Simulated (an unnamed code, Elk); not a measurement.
Files that Elk wrote for Mg, in atomic units. Level of theory: DFT, PBE, all-electron APW+lo, Dirac cores, scalar-relativistic bands (Elk 11.2.3 with local patches).

```xyz
2
Lattice="3.2093 0.0000 0.0000 -1.6046 2.7793 0.0000 0.0000 0.0000 5.2103" Properties=species:S:1:pos:R:3 pbc="T T T"
Mg    0.0000    1.8529    1.3026
Mg    1.6046    0.9264    3.9077
```

The cell is COD entry 9008506, as deposited and not checked against the literature; nothing was relaxed.

Numerical set-up: a Γ-centred 12×12×7 k mesh, Fermi–Dirac smearing of 0.0816 eV, R·Kmax = 8 on the mean sphere radius, lmax = 10, no spin polarisation; local orbitals for empty d or f shells were added to the species files; the unnamed code's LAPW agrees with Elk's plain run of this crystal in finding no gap (where the two part, Elk's levels and gaps are left out).

EVALCORE.OUT

```
Species :    1 (Mg), atom :    1
 n =  1, l =  0, k =  1 :   -46.01837959    
Species :    1 (Mg), atom :    2
 n =  1, l =  0, k =  1 :   -46.01837959
```

EFG.OUT

```
(electric field gradient tensor is in Cartesian coordinates)
Species :    1 (Mg), atom :    1
 EFG tensor :
  0.5864471650E-02 -0.1548333624E-11  0.1814656209E-16
 -0.1548333624E-11  0.5864471654E-02 -0.9819602480E-17
  0.1814656209E-16 -0.9819602480E-17 -0.1172894330E-01
 trace :  -0.6765421556E-16
 eigenvalues :
 -0.1172894330E-01  0.5864471649E-02  0.5864471655E-02
Species :    1 (Mg), atom :    2
 EFG tensor :
  0.5864471649E-02 -0.3117327141E-12  0.2275457702E-16
 -0.3117327141E-12  0.5864471655E-02 -0.2008697426E-16
  0.2275457702E-16 -0.2008697426E-16 -0.1172894330E-01
 trace :   0.3642919300E-16
 eigenvalues :
 -0.1172894330E-01  0.5864471649E-02  0.5864471655E-02
```

LINENGY.OUT

```
Species : 1 (Mg), atom : 1
 APW functions :
  l = 0, energy derivative = 0 :   0.1500000000    
  l = 1, energy derivative = 0 :   0.1500000000    
  l = 2, energy derivative = 0 :   0.1500000000    
  l = 3, energy derivative = 0 :   0.1500000000    
  l = 4, energy derivative = 0 :   0.1500000000    
  l = 5, energy derivative = 0 :   0.1500000000    
  l = 6, energy derivative = 0 :   0.1500000000    
  l = 7, energy derivative = 0 :   0.1500000000    
  l = 8, energy derivative = 0 :   0.1500000000    
  l = 9, energy derivative = 0 :   0.1500000000    
  l = 10, energy derivative = 0 :   0.1500000000    
 local-orbital functions :
  l.o. = 1, l = 0, energy derivative = 0 :   0.1500000000    
  l.o. = 1, l = 0, energy derivative = 1 :   0.1500000000    
  l.o. = 2, l = 1, energy derivative = 0 :   0.1500000000    
  l.o. = 2, l = 1, energy derivative = 1 :   0.1500000000    
  l.o. = 3, l = 0, energy derivative = 0 :   0.1500000000    
  l.o. = 3, l = 0, energy derivative = 0 :   -2.666376585    
  l.o. = 4, l = 1, energy derivative = 0 :   0.1500000000    
  l.o. = 4, l = 1, energy derivative = 0 :   -1.444296329    
  l.o. = 5, l = 2, energy derivative = 0 :   0.3000000000    
  l.o. = 5, l = 2, energy derivative = 1 :   0.3000000000    
  l.o. = 6, l = 1, energy derivative = 0 :   0.1500000000    
  l.o. = 6, l = 1, energy derivative = 1 :   0.1500000000    
  l.o. = 6, l = 1, energy derivative = 2 :   0.1500000000    
  l.o. = 7, l = 2, energy derivative = 0 :   0.3000000000    
  l.o. = 7, l = 2, energy derivative = 1 :   0.3000000000    
  l.o. = 7, l = 2, energy derivative = 2 :   0.3000000000    
Species : 1 (Mg), atom : 2
 APW functions :
  l = 0, energy derivative = 0 :   0.1500000000    
  l = 1, energy derivative = 0 :   0.1500000000    
  l = 2, energy derivative = 0 :   0.1500000000    
  l = 3, energy derivative = 0 :   0.1500000000    
  l = 4, energy derivative = 0 :   0.1500000000    
  l = 5, energy derivative = 0 :   0.1500000000    
  l = 6, energy derivative = 0 :   0.1500000000    
  l = 7, energy derivative = 0 :   0.1500000000    
  l = 8, energy derivative = 0 :   0.1500000000    
  l = 9, energy derivative = 0 :   0.1500000000    
  l = 10, energy derivative = 0 :   0.1500000000    
 local-orbital functions :
  l.o. = 1, l = 0, energy derivative = 0 :   0.1500000000    
  l.o. = 1, l = 0, energy derivative = 1 :   0.1500000000    
  l.o. = 2, l = 1, energy derivative = 0 :   0.1500000000    
  l.o. = 2, l = 1, energy derivative = 1 :   0.1500000000    
  l.o. = 3, l = 0, energy derivative = 0 :   0.1500000000    
  l.o. = 3, l = 0, energy derivative = 0 :   -2.666376585    
  l.o. = 4, l = 1, energy derivative = 0 :   0.1500000000    
  l.o. = 4, l = 1, energy derivative = 0 :   -1.444296329    
  l.o. = 5, l = 2, energy derivative = 0 :   0.3000000000    
  l.o. = 5, l = 2, energy derivative = 1 :   0.3000000000    
  l.o. = 6, l = 1, energy derivative = 0 :   0.1500000000    
  l.o. = 6, l = 1, energy derivative = 1 :   0.1500000000    
  l.o. = 6, l = 1, energy derivative = 2 :   0.1500000000    
  l.o. = 7, l = 2, energy derivative = 0 :   0.3000000000    
  l.o. = 7, l = 2, energy derivative = 1 :   0.3000000000    
  l.o. = 7, l = 2, energy derivative = 2 :   0.3000000000
```

Question: Convert the first atom's largest eigenvalue in EFG.OUT to Vzz in SI units.

Answer: Elk prints second derivatives of an electron's potential energy, so Vzz = −(-0.0117) × 9.7174×10²¹ V/m² = 0.11×10²¹ V/m².

Question: The reference level, the Fermi level, lies at 0.12590 Ha. How far below it, in eV, is the 1s level of the first atom?

Answer: 1255.6 eV.

Wall times with 2 atoms in the input: unnamed code, 11 s on one thread (processor not recorded). The unnamed code was a development build.
